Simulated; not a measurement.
# What U does to GdB2 (P6/mmm)

Geometry: a structure as deposited in COD; nothing is relaxed.

Functional, mesh and filling: PBE, 12×12×9 k mesh, Fermi–Dirac smearing of 0.03 eV. PAW means the program on its default frozen-core files; LAPW is all-electron LAPW. Site moments are integrated in spheres about the atoms, whose radii differ between the methods.

Input of the first run:

```yaml
crystal:
  lattice:
    - [3.315, 0.0, 0.0]
    - [-1.6575, 2.8708742135, 0.0]
    - [0.0, 0.0, 3.936]
  atoms:
    - { symbol: Gd, position: [0.0, 0.0, 0.0], spin: 7.0 }
    - { symbol: B, position: [0.3333333333, 0.6666666667, 0.5] }
    - { symbol: B, position: [0.6666666667, 0.3333333333, 0.5] }
magnetization:
  spin_polarized: true
kpoints:
  mp_grid: { grid: [12, 12, 9] }
scf:
  occupations: { method: fermi_dirac, width: 0.03 }
hamiltonian:
  xc: pbe
  pseudopotentials: { kind: paw }
output:
  forces: true
  stress: true
  eigenvalues: true
  hubbard: { sites: [{ species: Gd, l: f }] }
  populations: true
```

Command: `dft run input.yaml --threads 2 --pin off --max-ram 6144MiB --backend cpu --events-out ev --progress --plain --runs-dir out`

The input for «U = 4 eV on Gd f» by LAPW differs from it in these lines, output keys apart:

```diff
-  pseudopotentials: { kind: paw }
+  pseudopotentials: { kind: all_electron, lapw: { basis_error: 0.001 } }
+  hubbard: { sites: [{ species: Gd, l: f, u_eff: 4 }] }
```

U is Dudarev's effective value on Löwdin-orthogonalised free-atom orbitals with fully localised double counting, unless a row says otherwise (a row with U and J takes Liechtenstein's form); the search for lower states is left at its default. Gaps are Kohn–Sham gaps on the k mesh over both spins.

| run | largest site moment PAW (μB) | largest site moment LAPW (μB) | gap PAW (eV) | gap LAPW (eV) | Gd f electrons PAW | electrons LAPW | P PAW (GPa) | P LAPW (GPa) |
| --- | --- | --- | --- | --- | --- | --- | --- | --- |
| no U | 6.96 | 7.07 | metal | metal | 7.08 | 7.06 | -1.2 | -1.2 |
| U = 2 eV on Gd f | 7.02 | – | metal | – | 7.03 | – | ? | – |
| U = 4 eV on Gd f | 7.05 | 7.16 | metal | metal | 7.02 | 7.02 | -0.1 | -0.1 |
| U = 6 eV on Gd f | 7.07 | – | metal | – | 7.01 | – | ? | – |
| U = 4 eV on Gd f, orbitals not orthogonalised | 7.06 | 7.17 | metal | metal | 7.05 | 7.04 | 0.0 | 0.0 |

What belongs in the row "U = 6 eV on Gd f", column "P PAW (GPa)"?

0.3.

Fill in "P PAW (GPa)" for the row "U = 2 eV on Gd f".

-0.6.

Spin–orbit coupling is left out although heavy atoms are present. With open f shells a run can end in a state that isn't the lowest. These are results for the start and cell typed. The real compound can order otherwise, in a larger cell, or not at all, since semilocal functionals at zero temperature often overstate magnetism.

Run times: 8 timed runs behind this (inputs of 3 atoms) needed 5.3 to 28 s of wall time each (median 6.7 s), on 2 threads of Arm Neoverse V2. The hosts were shared, so the times are rough. The program was a development build.
